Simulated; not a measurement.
**BaHI: input, output and frames of a trajectory**

Method: DFT PBE, scalar-relativistic, plane waves, PAW. Cutoff 420 eV, shifted (0.5, 0.0, 0.5 steps) 2×1×2 k-points, Fermi–Dirac smearing of 0.1 eV. The mesh is coarse. No spin polarisation.

18 atoms, starting at 1.04 times the perfect crystal's volume (space group P4/nmm, the cell as given, not relaxed at this level); Nosé–Hoover thermostat at 1200 K, fixed cell; 39 steps of 0.25 fs. The run is short and not equilibrated.

The run converged.

It took 76 s on 4 threads of Intel(R) Xeon(R) 6975P-C (Granite Rapids), with other jobs on the host, peak memory 1 GiB.

Command:
```bash
dft run input.yaml --threads 4 --pin off --max-ram 5120MiB --backend cpu --events-out ev --progress --plain --runs-dir out
```

Input:
```yaml
crystal:
  lattice:
    - [-4.8915336016, 4.8915336016, 0.0]
    - [0.0, 0.0, -7.9705250299]
    - [-4.8915336016, -9.7830672033, 0.0]
  atoms:
    - { symbol: Ba, position: [0.5, 0.81, 0.5] }
    - { symbol: Ba, position: [0.8333333333, 0.81, 0.1666666667] }
    - { symbol: Ba, position: [0.1666666667, 0.81, 0.8333333333] }
    - { symbol: Ba, position: [0.0, 0.19, 0.5] }
    - { symbol: Ba, position: [0.3333333333, 0.19, 0.1666666667] }
    - { symbol: Ba, position: [0.6666666667, 0.19, 0.8333333333] }
    - { symbol: H, position: [0.3333333333, 0.0, 0.6666666667] }
    - { symbol: H, position: [0.6666666667, 0.0, 0.3333333333] }
    - { symbol: H, position: [0.0, 0.0, 0.0] }
    - { symbol: H, position: [0.1666666667, 0.0, 0.3333333333] }
    - { symbol: H, position: [0.5, 0.0, 0.0] }
    - { symbol: H, position: [0.8333333333, 0.0, 0.6666666667] }
    - { symbol: I, position: [0.5, 0.32, 0.5] }
    - { symbol: I, position: [0.8333333333, 0.32, 0.1666666667] }
    - { symbol: I, position: [0.1666666667, 0.32, 0.8333333333] }
    - { symbol: I, position: [0.0, 0.68, 0.5] }
    - { symbol: I, position: [0.3333333333, 0.68, 0.1666666667] }
    - { symbol: I, position: [0.6666666667, 0.68, 0.8333333333] }
basis:
  ecutwfc: 420
kpoints:
  mp_grid: { grid: [2, 1, 2], shift: [0.5, 0.0, 0.5] }
hamiltonian:
  xc: pbe
scf:
  occupations: { method: fermi_dirac, width: 0.1034 }
  lower_state_search: "off"
  convergence: { dr2_threshold: 1.0e-07 }
output:
  forces: true
  stress: true
md:
  timestep: 0.25
  n_steps: 39
  ensemble: nvt_nose_hoover
  temperature: 1200.0
  initial_velocities: maxwell_boltzmann
  seed: 9226
```

Output (its end):
```
...
Free energy (F): -80890.134599 eV
Harris-Foulkes:  -80890.134599 eV  (|F-HF|=6.52e-9)
Internal energy: -80890.134598 eV  (E = F + TS)
E sigma→0 (E₀):  -80890.134598 eV
Entropy (-TS):   -0.000001 eV (-0.000 meV/atom)
Fermi energy:    6.940273 eV
--- Per-component energies (eV) ---
  E_band       = -2706.748857
  E_kinetic    = 2215.239172
  E_local      = -15029.513523  (includes V_loc(G=0)·N_el)
  E_nonlocal   = -193.579333
  E_hartree    = 7339.976156
  E_xc         = -1830.349668
  E_vxc        = -1654.159687  (∫ρ·V_xc dr)
  E_paw        = -60258.826546  (= ΣΔE_a)
  E_vpaw       = -2724.681141  (= ΣTr[D̂ρ^β])
  E_aug_tail   = -0.006794  (compensation charges beyond the density's cutoff)
  E_ewald      = -13133.074062
  E_smearing   = -0.000001  (= −TS)
  E_closure    = 0.000000  (closes the sum)
  Σ components = -80890.134599   (vs F -80890.134599, Δ=0.00e0)
--- Forces (eV/Å), atoms counted from 1 ---
  atom   1  Ba    -0.10375953     0.15652741    -0.12086660
  atom   2  Ba    -0.08569439    -0.03839030    -0.31625353
  atom   3  Ba    -0.02548670     0.30357575    -0.25483713
  atom   4  Ba     0.12102492    -0.00907367     0.36489199
  atom   5  Ba     0.01914819     0.41876511    -0.01486990
  atom   6  Ba     0.02928807    -0.19964930     0.32179050
  atom   7  H      0.04448854    -0.00423479    -0.46269188
  atom   8  H      0.04516525     0.27534593    -0.33785570
  atom   9  H      0.34683990    -0.32651119     0.16727854
  atom  10  H     -0.04395244    -0.63734638     0.54975194
  atom  11  H     -0.12542033     0.07297943     0.30417177
  atom  12  H     -0.13034481    -0.47859738    -0.59877312
  atom  13  I     -0.21881931    -0.05538205    -0.16181952
  atom  14  I      0.07228425    -0.02396511    -0.33330433
  atom  15  I      0.15164564     0.21412264    -0.43857633
  atom  16  I      0.11778261     0.32494052     0.71245467
  atom  17  I     -0.00448807     0.02664046     0.31147432
  atom  18  I     -0.20968142    -0.01976216     0.30803964
  max |Σ_I F_I| component: 2.04e-5 eV/Å
--- Stress (GPa, compression-positive) ---
       -1.671942       0.006912      -0.237358
        0.006913      -1.633280       0.228678
       -0.237358       0.228678       1.148027
  P = ⅓ Tr σ = -0.7191 GPa (-7.191 kbar)
--- MD trajectory: 39 steps, t = 0.0 → 9.8 fs ---
  final state: T = 864.5 K   F+E_penalty+E_count = -80890.13459892 eV   E_kin = 1.899738 eV
  conserved energy: peak-to-peak 1.493e-4 eV (8.296e-6 eV/atom) over 9.8 fs
```

Frames along the run (Å, eV/Å; dE is the potential energy from the first frame):

```xyz
18
Lattice="-4.892 4.892 0.000 0.000 0.000 -7.971 -4.892 -9.783 0.000" Properties=species:S:1:pos:R:3:forces:R:3 pbc="T T T" time_fs=0.00 dE_eV=0.0000 T_K=1200
Ba   -4.892   -2.446   -6.456    0.000    0.000   -0.382
Ba   -4.892    2.446   -6.456    0.000    0.000   -0.382
Ba   -4.892   -7.337   -6.456    0.000    0.000   -0.382
Ba   -2.446   -4.892   -1.514    0.000    0.000    0.382
Ba   -2.446    0.000   -1.514    0.000    0.000    0.382
Ba   -7.337   -4.892   -1.514    0.000    0.000    0.382
H    -4.892   -4.892    0.000    0.000    0.000    0.000
H    -4.892    0.000    0.000    0.000    0.000    0.000
H     0.000    0.000    0.000    0.000    0.000    0.000
H    -2.446   -2.446    0.000    0.000    0.000    0.000
H    -2.446    2.446    0.000    0.000    0.000    0.000
H    -7.337   -2.446    0.000    0.000    0.000    0.000
I    -4.892   -2.446   -2.551    0.000    0.000   -0.352
I    -4.892    2.446   -2.551    0.000    0.000   -0.352
I    -4.892   -7.337   -2.551    0.000    0.000   -0.352
I    -2.446   -4.892   -5.420    0.000    0.000    0.352
I    -2.446    0.000   -5.420    0.000    0.000    0.352
I    -7.337   -4.892   -5.420    0.000    0.000    0.352
18
Lattice="-4.892 4.892 0.000 0.000 0.000 -7.971 -4.892 -9.783 0.000" Properties=species:S:1:pos:R:3:forces:R:3 pbc="T T T" time_fs=1.00 dE_eV=0.0119 T_K=1195
Ba   -4.889   -2.444   -6.459   -0.014    0.027   -0.362
Ba   -4.890    2.441   -6.458   -0.014    0.006   -0.386
Ba   -4.892   -7.341   -6.454   -0.001    0.028   -0.375
Ba   -2.447   -4.893   -1.521    0.013    0.000    0.398
Ba   -2.448    0.001   -1.512    0.010    0.010    0.366
Ba   -7.339   -4.889   -1.513    0.004   -0.006    0.393
H    -4.904   -4.887    0.038    0.005    0.004   -0.061
H    -4.896   -0.017    0.032    0.001    0.030   -0.042
H    -0.030    0.048   -0.017    0.045   -0.041    0.023
H    -2.431   -2.398   -0.036   -0.006   -0.053    0.049
H    -2.442    2.448   -0.027   -0.019    0.012    0.037
H    -7.326   -2.375    0.052   -0.013   -0.064   -0.078
I    -4.889   -2.445   -2.552   -0.030   -0.009   -0.335
I    -4.893    2.451   -2.550    0.011   -0.004   -0.348
I    -4.893   -7.337   -2.548    0.019    0.026   -0.355
I    -2.449   -4.892   -5.418    0.015    0.035    0.376
I    -2.442   -0.001   -5.417   -0.001    0.006    0.353
I    -7.335   -4.892   -5.424   -0.024   -0.007    0.347
18
Lattice="-4.892 4.892 0.000 0.000 0.000 -7.971 -4.892 -9.783 0.000" Properties=species:S:1:pos:R:3:forces:R:3 pbc="T T T" time_fs=1.75 dE_eV=0.0352 T_K=1184
Ba   -4.887   -2.443   -6.461   -0.024    0.047   -0.344
Ba   -4.890    2.437   -6.459   -0.025    0.007   -0.387
Ba   -4.892   -7.343   -6.452   -0.002    0.050   -0.368
Ba   -2.448   -4.894   -1.525    0.023    0.001    0.407
Ba   -2.449    0.002   -1.510    0.016    0.023    0.348
Ba   -7.340   -4.887   -1.512    0.006   -0.016    0.396
H    -4.913   -4.883    0.066    0.008    0.007   -0.107
H    -4.899   -0.029    0.055    0.002    0.053   -0.074
H    -0.053    0.084   -0.030    0.079   -0.070    0.040
H    -2.419   -2.362   -0.062   -0.011   -0.095    0.089
H    -2.440    2.450   -0.047   -0.032    0.021    0.065
H    -7.318   -2.323    0.090   -0.024   -0.107   -0.133
I    -4.887   -2.445   -2.553   -0.051   -0.016   -0.321
I    -4.894    2.456   -2.550    0.019   -0.006   -0.346
I    -4.895   -7.338   -2.545    0.033    0.045   -0.358
I    -2.452   -4.892   -5.417    0.026    0.061    0.396
I    -2.439   -0.002   -5.415   -0.001    0.009    0.354
I    -7.334   -4.892   -5.426   -0.041   -0.012    0.344
18
Lattice="-4.892 4.892 0.000 0.000 0.000 -7.971 -4.892 -9.783 0.000" Properties=species:S:1:pos:R:3:forces:R:3 pbc="T T T" time_fs=2.75 dE_eV=0.0843 T_K=1162
Ba   -4.884   -2.441   -6.463   -0.036    0.071   -0.318
Ba   -4.889    2.433   -6.460   -0.037    0.006   -0.384
Ba   -4.893   -7.347   -6.449   -0.005    0.080   -0.357
Ba   -2.450   -4.896   -1.532    0.037    0.001    0.414
Ba   -2.451    0.002   -1.507    0.022    0.048    0.318
Ba   -7.341   -4.885   -1.510    0.009   -0.036    0.394
H    -4.925   -4.878    0.102    0.012    0.009   -0.166
H    -4.903   -0.045    0.086    0.004    0.085   -0.115
H    -0.082    0.132   -0.046    0.124   -0.108    0.061
H    -2.405   -2.316   -0.096   -0.016   -0.157    0.144
H    -2.437    2.452   -0.073   -0.049    0.033    0.102
H    -7.307   -2.253    0.141   -0.040   -0.161   -0.203
I    -4.885   -2.444   -2.554   -0.080   -0.025   -0.301
I    -4.895    2.461   -2.550    0.029   -0.009   -0.343
I    -4.897   -7.338   -2.542    0.053    0.070   -0.364
I    -2.455   -4.893   -5.415    0.040    0.097    0.427
I    -2.436   -0.004   -5.411   -0.002    0.013    0.352
I    -7.331   -4.893   -5.430   -0.065   -0.018    0.338
18
Lattice="-4.892 4.892 0.000 0.000 0.000 -7.971 -4.892 -9.783 0.000" Properties=species:S:1:pos:R:3:forces:R:3 pbc="T T T" time_fs=3.50 dE_eV=0.1335 T_K=1139
Ba   -4.882   -2.440   -6.465   -0.043    0.087   -0.296
Ba   -4.888    2.429   -6.461   -0.046    0.003   -0.380
Ba   -4.893   -7.349   -6.447   -0.008    0.104   -0.348
Ba   -2.451   -4.897   -1.536    0.048    0.001    0.416
Ba   -2.452    0.003   -1.505    0.025    0.073    0.290
Ba   -7.342   -4.883   -1.509    0.011   -0.055    0.390
H    -4.934   -4.875    0.129    0.015    0.010   -0.208
H    -4.906   -0.057    0.108    0.006    0.109   -0.146
H    -0.103    0.167   -0.058    0.157   -0.135    0.076
H    -2.393   -2.282   -0.121   -0.020   -0.206    0.189
H    -2.435    2.454   -0.092   -0.061    0.041    0.130
H    -7.299   -2.202    0.177   -0.052   -0.199   -0.254
I    -4.883   -2.443   -2.555   -0.100   -0.030   -0.285
I    -4.896    2.466   -2.550    0.035   -0.011   -0.341
I    -4.898   -7.338   -2.540    0.067    0.089   -0.369
I    -2.458   -4.893   -5.413    0.051    0.124    0.453
I    -2.433   -0.005   -5.409   -0.002    0.016    0.351
I    -7.330   -4.893   -5.433   -0.083   -0.021    0.334
18
Lattice="-4.892 4.892 0.000 0.000 0.000 -7.971 -4.892 -9.783 0.000" Properties=species:S:1:pos:R:3:forces:R:3 pbc="T T T" time_fs=4.50 dE_eV=0.2133 T_K=1103
Ba   -4.879   -2.438   -6.468   -0.053    0.106   -0.265
Ba   -4.887    2.424   -6.463   -0.056   -0.003   -0.373
Ba   -4.893   -7.353   -6.445   -0.011    0.136   -0.334
Ba   -2.452   -4.898   -1.543    0.062    0.000    0.415
Ba   -2.454    0.004   -1.502    0.028    0.115    0.246
Ba   -7.343   -4.880   -1.507    0.014   -0.081    0.381
H    -4.946   -4.870    0.162    0.019    0.010   -0.262
H    -4.910   -0.071    0.137    0.010    0.141   -0.185
H    -0.130    0.212   -0.073    0.198   -0.169    0.095
H    -2.379   -2.238   -0.153   -0.025   -0.276    0.250
H    -2.433    2.457   -0.116   -0.076    0.051    0.165
H    -7.289   -2.136    0.223   -0.068   -0.247   -0.319
I    -4.881   -2.443   -2.556   -0.125   -0.037   -0.264
I    -4.898    2.471   -2.550    0.044   -0.013   -0.339
I    -4.900   -7.338   -2.537    0.085    0.113   -0.377
I    -2.461   -4.894   -5.411    0.064    0.159    0.491
I    -2.430   -0.006   -5.406   -0.002    0.019    0.347
I    -7.328   -4.893   -5.436   -0.107   -0.024    0.328
18
Lattice="-4.892 4.892 0.000 0.000 0.000 -7.971 -4.892 -9.783 0.000" Properties=species:S:1:pos:R:3:forces:R:3 pbc="T T T" time_fs=5.25 dE_eV=0.2820 T_K=1072
Ba   -4.877   -2.437   -6.470   -0.060    0.118   -0.241
Ba   -4.886    2.420   -6.464   -0.062   -0.008   -0.367
Ba   -4.894   -7.355   -6.443   -0.014    0.160   -0.323
Ba   -2.453   -4.899   -1.547    0.072   -0.002    0.412
Ba   -2.455    0.005   -1.500    0.028    0.153    0.210
Ba   -7.344   -4.878   -1.506    0.016   -0.100    0.373
H    -4.955   -4.866    0.185    0.022    0.009   -0.300
H    -4.913   -0.081    0.157    0.013    0.165   -0.212
H    -0.149    0.245   -0.084    0.227   -0.194    0.109
H    -2.368   -2.207   -0.175   -0.029   -0.331    0.298
H    -2.432    2.459   -0.133   -0.086    0.058    0.190
H    -7.282   -2.088    0.256   -0.080   -0.283   -0.366
I    -4.879   -2.442   -2.557   -0.143   -0.042   -0.248
I    -4.899    2.476   -2.550    0.049   -0.015   -0.338
I    -4.902   -7.338   -2.535    0.098    0.130   -0.384
I    -2.464   -4.894   -5.409    0.073    0.186    0.521
I    -2.427   -0.007   -5.403   -0.002    0.021    0.343
I    -7.326   -4.894   -5.439   -0.124   -0.026    0.324
18
Lattice="-4.892 4.892 0.000 0.000 0.000 -7.971 -4.892 -9.783 0.000" Properties=species:S:1:pos:R:3:forces:R:3 pbc="T T T" time_fs=6.25 dE_eV=0.3822 T_K=1026
Ba   -4.874   -2.436   -6.472   -0.069    0.131   -0.210
Ba   -4.885    2.416   -6.466   -0.069   -0.015   -0.356
Ba   -4.894   -7.359   -6.441   -0.018    0.192   -0.308
Ba   -2.455   -4.901   -1.553    0.085   -0.004    0.405
Ba   -2.457    0.006   -1.498    0.028    0.210    0.158
Ba   -7.346   -4.876   -1.504    0.019   -0.127    0.362
H    -4.966   -4.861    0.214    0.027    0.007   -0.346
H    -4.917   -0.093    0.183    0.019    0.195   -0.247
H    -0.172    0.287   -0.098    0.263   -0.226    0.126
H    -2.354   -2.169   -0.202   -0.033   -0.406    0.361
H    -2.432    2.463   -0.154   -0.098    0.066    0.221
H    -7.274   -2.026    0.297   -0.095   -0.329   -0.426
I    -4.877   -2.442   -2.558   -0.164   -0.047   -0.227
I    -4.900    2.481   -2.550    0.056   -0.017   -0.336
I    -4.903   -7.338   -2.532    0.113    0.152   -0.395
I    -2.467   -4.895   -5.407    0.085    0.220    0.563
I    -2.423   -0.009   -5.400   -0.002    0.023    0.337
I    -7.324   -4.894   -5.443   -0.146   -0.027    0.319
18
Lattice="-4.892 4.892 0.000 0.000 0.000 -7.971 -4.892 -9.783 0.000" Properties=species:S:1:pos:R:3:forces:R:3 pbc="T T T" time_fs=7.00 dE_eV=0.4610 T_K=990
Ba   -4.872   -2.434   -6.474   -0.076    0.139   -0.188
Ba   -4.884    2.412   -6.467   -0.074   -0.021   -0.348
Ba   -4.894   -7.361   -6.439   -0.020    0.217   -0.297
Ba   -2.456   -4.902   -1.558    0.094   -0.005    0.398
Ba   -2.458    0.006   -1.496    0.026    0.256    0.117
Ba   -7.347   -4.874   -1.503    0.021   -0.145    0.353
H    -4.975   -4.857    0.233    0.030    0.005   -0.377
H    -4.919   -0.101    0.200    0.023    0.216   -0.270
H    -0.188    0.318   -0.107    0.287   -0.249    0.137
H    -2.344   -2.143   -0.220   -0.035   -0.462    0.408
H    -2.432    2.467   -0.169   -0.106    0.070    0.243
H    -7.268   -1.982    0.325   -0.106   -0.363   -0.468
I    -4.875   -2.441   -2.559   -0.179   -0.050   -0.212
I    -4.901    2.486   -2.550    0.060   -0.018   -0.335
I    -4.905   -7.338   -2.530    0.124    0.168   -0.404
I    -2.470   -4.895   -5.406    0.093    0.246    0.596
I    -2.421   -0.010   -5.398   -0.002    0.024    0.332
I    -7.322   -4.894   -5.445   -0.161   -0.027    0.316
18
Lattice="-4.892 4.892 0.000 0.000 0.000 -7.971 -4.892 -9.783 0.000" Properties=species:S:1:pos:R:3:forces:R:3 pbc="T T T" time_fs=8.00 dE_eV=0.5669 T_K=942
Ba   -4.870   -2.433   -6.477   -0.086    0.147   -0.160
Ba   -4.883    2.407   -6.468   -0.079   -0.028   -0.337
Ba   -4.895   -7.365   -6.437   -0.022    0.249   -0.281
Ba   -2.457   -4.904   -1.564    0.105   -0.007    0.387
Ba   -2.460    0.007   -1.493    0.024    0.319    0.064
Ba   -7.348   -4.872   -1.501    0.024   -0.167    0.341
H    -4.986   -4.852    0.256    0.035    0.002   -0.413
H    -4.923   -0.109    0.221    0.031    0.242   -0.299
H    -0.207    0.356   -0.118    0.314   -0.278    0.151
H    -2.330   -2.111   -0.241   -0.038   -0.534    0.466
H    -2.433    2.472   -0.186   -0.115    0.074    0.268
H    -7.261   -1.926    0.358   -0.117   -0.406   -0.521
I    -4.873   -2.441   -2.560   -0.196   -0.053   -0.192
I    -4.903    2.491   -2.550    0.065   -0.020   -0.334
I    -4.907   -7.338   -2.527    0.136    0.186   -0.416
I    -2.473   -4.896   -5.403    0.103    0.277    0.639
I    -2.417   -0.011   -5.394   -0.002    0.025    0.325
I    -7.320   -4.895   -5.449   -0.181   -0.025    0.312
18
Lattice="-4.892 4.892 0.000 0.000 0.000 -7.971 -4.892 -9.783 0.000" Properties=species:S:1:pos:R:3:forces:R:3 pbc="T T T" time_fs=8.75 dE_eV=0.6438 T_K=907
Ba   -4.868   -2.431   -6.479   -0.093    0.152   -0.142
Ba   -4.882    2.404   -6.470   -0.082   -0.033   -0.328
Ba   -4.895   -7.367   -6.435   -0.024    0.273   -0.270
Ba   -2.458   -4.905   -1.569    0.112   -0.008    0.377
Ba   -2.462    0.008   -1.491    0.022    0.364    0.028
Ba   -7.349   -4.870   -1.500    0.026   -0.182    0.332
H    -4.994   -4.848    0.270    0.039   -0.001   -0.437
H    -4.925   -0.114    0.235    0.037    0.258   -0.317
H    -0.219    0.383   -0.126    0.330   -0.300    0.159
H    -2.320   -2.091   -0.253   -0.041   -0.583    0.506
H    -2.434    2.476   -0.198   -0.120    0.075    0.285
H    -7.256   -1.887    0.380   -0.124   -0.438   -0.557
I    -4.871   -2.440   -2.561   -0.207   -0.055   -0.178
I    -4.904    2.496   -2.550    0.068   -0.022   -0.334
I    -4.908   -7.338   -2.525    0.144    0.199   -0.425
I    -2.476   -4.896   -5.402    0.110    0.299    0.672
I    -2.414   -0.012   -5.392   -0.003    0.026    0.319
I    -7.319   -4.895   -5.451   -0.194   -0.023    0.310
18
Lattice="-4.892 4.892 0.000 0.000 0.000 -7.971 -4.892 -9.783 0.000" Properties=species:S:1:pos:R:3:forces:R:3 pbc="T T T" time_fs=9.75 dE_eV=0.7385 T_K=864
Ba   -4.865   -2.430   -6.481   -0.104    0.157   -0.121
Ba   -4.881    2.399   -6.471   -0.086   -0.038   -0.316
Ba   -4.895   -7.371   -6.432   -0.025    0.304   -0.255
Ba   -2.460   -4.906   -1.575    0.121   -0.009    0.365
Ba   -2.463    0.009   -1.488    0.019    0.419   -0.015
Ba   -7.351   -4.867   -1.498    0.029   -0.200    0.322
H    -5.004   -4.843    0.285    0.044   -0.004   -0.463
H    -4.928   -0.118    0.251    0.045    0.275   -0.338
H    -0.232    0.417   -0.135    0.347   -0.327    0.167
H    -2.307   -2.069   -0.266   -0.044   -0.637    0.550
H    -2.437    2.482   -0.210   -0.125    0.073    0.304
H    -7.251   -1.838    0.404   -0.130   -0.479   -0.599
I    -4.868   -2.439   -2.562   -0.219   -0.055   -0.162
I    -4.905    2.501   -2.550    0.072   -0.024   -0.333
I    -4.910   -7.338   -2.522    0.152    0.214   -0.439
I    -2.479   -4.896   -5.399    0.118    0.325    0.712
I    -2.411   -0.013   -5.389   -0.004    0.027    0.311
I    -7.317   -4.895   -5.455   -0.210   -0.020    0.308
```